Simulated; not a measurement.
## ScCu as a strained film

The calculation used DFT PBE, scalar-relativistic, plane waves, PAW. Settings: 420 eV cutoff, 14×14×14 k-mesh, Gaussian smearing of 0.10 eV, no spin polarisation.

Reference structure (relaxed):

```xyz
2
Lattice="3.2587 0.0000 0.0000 0.0000 3.2587 0.0000 0.0000 0.0000 3.2587" Properties=species:S:1:pos:R:3 pbc="T T T"
Sc    1.6293    1.6293    1.6293
Cu    0.0000    0.0000    0.0000
```

The a-b plane is strained alike in both directions, as on a substrate, while c and the atoms relax within the symmetry that the strain leaves. Stress is positive in compression; energies are free energies at the smearing used, per atom. In a metal the modulus and the response of c depend on the k mesh and the smearing, and in simple metals such as Al they can be off by tens of per cent.

| strain (%) | c (Å) | σ in plane (GPa) | ΔE (meV/atom) |
| --- | --- | --- | --- |
| -3.0 | 3.3683 | 3.86 | 12.46 |
| -2.0 | 3.3300 | 2.57 | 5.48 |
| -1.0 | 3.2941 | 1.25 | 1.34 |
| +0.0 | 3.2587 | 0.00 | 0.00 |
| +1.0 | 3.2239 | -1.20 | 1.30 |
| +2.0 | 3.1937 | -2.48 | 5.24 |
| +3.0 | 3.1684 | -3.82 | 12.02 |

Question: Get the biaxial modulus twice, from the stresses and from the energies of the innermost pair.

Answer: From stress: M = −Δσ/Δε = (1.25 − (-1.20)) / 0.020 = 123 GPa. Two in-plane directions each store σε/2, so the energy density is Mε²: M = (mean ΔE)/(V ε²) = 1.32 meV / (17.302 Å³ × 0.010²) × 0.16022 GPa Å³/meV = 122 GPa. The two agree.

Question: How well does Mε², with M from the stresses, predict the outermost points?

Answer: 11.9 meV predicted against 12.5 computed at -3.0 %; 11.9 meV predicted against 12.0 computed at +3.0 %. The departures hold terms beyond second order and the noise of the energies.

Question: How does c respond, and up to what thickness can a film with 1 % or 2 % misfit stay coherent on a thick substrate?

Answer: c answers with ε_c = −1.08 ε. In an isotropic solid that ratio is 2ν/(1 − ν), so ν = r/(2 + r) = 0.35. A film of thickness h stores Mε²h per area, 12.3 mJ/m² per nm at 1 %. The Matthews–Blakeslee balance for pure edge misfit dislocations, h = b/(8πf(1 + ν)) × (ln(h/b) + 1), with b taken as the in-plane vector a = 3.26 Å, solved by iteration, gives 3.1 nm at f = 1 % and 1.0 nm at 2 %. This is an isotropic estimate in which the moduli cancel; the real Burgers vector, glide system, anisotropy and slow kinetics can shift it by a factor of a few, mostly upward.

Wall-clock times with 2 atoms in the input, where recorded: PBE single point, 3.5 s; PBE cell relaxation (6 runs), 38 to 39 s each. They ran on one thread (processor not recorded). The times give a sense of scale, and aren't a controlled comparison. The program was a development build.
